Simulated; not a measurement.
# Ge2Mo: the effect of functional

The system is Ge2Mo.

```
Mo Ge
1.0
    -1.66010    1.66010    4.09319
     1.66010   -1.66010    4.09319
     1.66010    1.66010   -4.09319
Mo Ge
1 2
Direct
  0.00000 0.00000 0.00000
  0.33833 0.33833 0.00000
  0.66167 0.66167 0.00000
```

The cell comes from a database or a generator and needn't be the stable form of this composition.

Alike in all runs:

| Property | Result |
| --- | --- |
| Program | unnamed code |
| Task | band structure |
| Potentials or basis | all-electron LAPW, scalar-relativistic |
| Basis error allowed | 0.002 eV/atom |
| k mesh | 11 × 11 × 11 |
| Occupations | fermi-dirac, width 0.05 eV |
| Spin | no spin polarisation |

**Question.** One run gave: pressure -2.3 GPa. Which functional did it use?
A. r2SCAN
B. PBEsol
C. LDA

**Answer.** B.

```csv
functional,cutoff,pressure (GPa)
PBEsol,239 eV (chosen from the basis error),-2.3
LDA,239 eV (chosen from the basis error),-5.8
r2SCAN,238 eV (chosen from the basis error),-0.1
```

Wall-clock times with 3 atoms in the input: r2SCAN band structure, 29 s; LDA band structure, 30 s; PBEsol band structure, 30 s. They ran on 2 threads of Arm Neoverse V2. Each time covers all that its run computed. The hosts were shared, and the program was a development build.
